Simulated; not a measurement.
A plane-wave DFT run (scalar-relativistic PAW potentials unless the input names others): input and command.

```yaml
crystal:
  lattice:
    - [0.0, 2.2541310021, 2.2541310021]
    - [2.2541310021, 0.0, 2.2541310021]
    - [2.2541310021, 2.2541310021, 0.0]
  atoms:
    - { symbol: Nb, position: [0.5, 0.5, 0.5] }
    - { symbol: "N", position: [0.0, 0.0, 0.0] }
basis:
  ecutwfc: 420
kpoints:
  mp_grid: { grid: [16, 16, 16] }
hamiltonian:
  xc: pbe
scf:
  occupations: { method: gaussian, width: 0.1 }
  mixing: { algorithm: anderson, beta: 1.5, ndim: 1, preconditioner: none }
  max_iter: 60
output:
  forces: true
  eigenvalues: true
  stress: true
```

```bash
dft run input.yaml --threads 1 --pin off --max-ram 2560MiB --backend cpu --events-out ev --progress --plain --runs-dir out
```

Q: What is wrong with this input?

A: The program refuses it, because of mixing far too strong (scf.mixing: not typed → {"algorithm": "anderson", "beta": 1.5, "ndim": 1, "preconditioner": "none"}). Without that key it is accepted.

Abridged log:
```
Error: invalid value for `scf.mixing.beta`: must be finite and in (0, 1]; got 1.5
```